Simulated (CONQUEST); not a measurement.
The system is CuS2 (Villamaninite).

```
Cu S
1.0
     5.78910    0.00000    0.00000
     0.00000    5.78910    0.00000
     0.00000    0.00000    5.78910
Cu S
4 8
Direct
  0.50000 0.50000 0.00000
  0.00000 0.50000 0.50000
  0.50000 0.00000 0.50000
  0.00000 0.00000 0.00000
  0.89878 0.10122 0.60122
  0.39878 0.89878 0.89878
  0.10122 0.39878 0.10122
  0.60122 0.60122 0.39878
  0.10122 0.89878 0.39878
  0.60122 0.10122 0.10122
  0.89878 0.60122 0.89878
  0.39878 0.39878 0.60122
```

| Quantity | Value |
| --- | --- |
| Program | CONQUEST 1.3 |
| Task | single point |
| Functional | PBE |
| Potentials or basis | PseudoDojo NC PBE, DZP, grid cutoff 150 Ha |
| k mesh | 5 × 5 × 5 |
| Occupations | fermi-dirac, width 0.05 eV |
| Spin | no spin polarisation |

On this cell: pressure 2.5 GPa; largest force 0.302 eV/Å; band gap on the k mesh none (metal or under the smearing width).

The same run follows on a disturbed copy (atoms moved at random, drawn with an rms of 0.05 Å):

```
Cu S
1.0
     5.78910    0.00000    0.00000
     0.00000    5.78910    0.00000
     0.00000    0.00000    5.78910
Cu S
4 8
Direct
  0.50378 0.50302 0.00709
  0.99470 0.51001 0.50287
  0.50400 0.99463 0.50636
  0.00138 0.00276 0.00099
  0.89828 0.10967 0.59891
  0.39482 0.90095 0.89779
  0.10544 0.39615 0.10499
  0.59944 0.60119 0.38895
  0.10755 0.89823 0.39590
  0.60290 0.10203 0.10348
  0.89718 0.60854 0.90007
  0.39666 0.40173 0.59342
```

**Question.** What does the disturbed cell give?

**Answer.** The energy (extrapolated to zero smearing) moves by +5.3 meV/atom; pressure 1.9 GPa; largest force 0.649 eV/Å; band gap on the k mesh none (metal or under the smearing width).

Forces in eV/Å, atoms in the order of the input:
```
Cu  -0.115 -0.064 -0.366
Cu   0.094 -0.133 -0.045
Cu   0.002  0.148 -0.120
Cu  -0.051  0.055 -0.054
S    0.210 -0.364 -0.067
S    0.220 -0.038  0.015
S   -0.335  0.419 -0.364
S    0.251  0.267  0.270
S   -0.355  0.317  0.303
S   -0.036  0.008 -0.110
S    0.254 -0.376  0.121
S   -0.102 -0.238  0.456
```

Stress tensor (GPa, compression positive):
```
 1.83  0.68 -0.18
 0.68  1.82 -0.08
-0.18 -0.08  2.14
```

The forces don't sum to zero, so they hold noise of the program's grid.

Caveats: the basis of atomic orbitals isn't converged, which shifts pressures, moduli and gaps; the run has no spin polarisation.

Of two timed runs behind this (PBE single point), the shorter took 3.4 min of wall time and the longer 4.2 min, on one thread of Intel Xeon Platinum 8259CL (Skylake/Cascade Lake). Launch command: `OMP_NUM_THREADS=1 Conquest`. The hosts were shared, so the times are rough.
